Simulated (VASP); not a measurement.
The system is Ca3P2.

```
Ca P
1.0
     5.31000    0.00000    0.00000
     0.00000    5.31000    0.00000
     0.00000    0.00000    5.31000
Ca P
3 2
Direct
  0.00000 0.50000 0.50000
  0.50000 0.00000 0.50000
  0.50000 0.50000 0.00000
  0.00000 0.00000 0.00000
  0.50000 0.50000 0.50000
```

The cell comes from a database or a generator and needn't be the stable form of this composition.

Program: VASP 6.6.1. Alike in all runs: task single point; no spin polarisation; cell as given; cutoff (eV) 520.

Question: Order these runs on this cell by their pressure, lowest first.
A. level LDA; potentials or basis VASP PAW LDA potentials, release 64 (Ca_sv, P); k mesh 4 × 4 × 4; smearing fermi-dirac 0.00861733 eV; mesh quality not flagged
B. level PBE; potentials or basis VASP PAW PBE potentials, release 64 (Ca_sv, P); k mesh 4 × 4 × 4; smearing gaussian 0.1 eV; mesh quality not flagged
C. level PBE; potentials or basis VASP PAW PBE potentials, release 64 (Ca_sv, P); k mesh 1 × 1 × 1; smearing gaussian 0.1 eV; mesh quality coarse

Answer: A (-2.8 GPa), B (-0.1 GPa), C (18.1 GPa).

Caveats: some runs use coarse meshes; so large a pressure means that the cell lies far from this level's equilibrium, or that cutoff or potentials fall short (some runs).

Wall-clock times with 5 atoms in the input: LDA single point, 18 s; PBE single point (2 runs), 8.9 to 31 s each. They ran on one MPI rank of Intel Xeon 6975P-C (Granite Rapids). Launch command of the longest: `mpirun -np 1 vasp_std > vasp.out`. This isn't a like-for-like benchmark. The hosts were shared, so the times are rough.
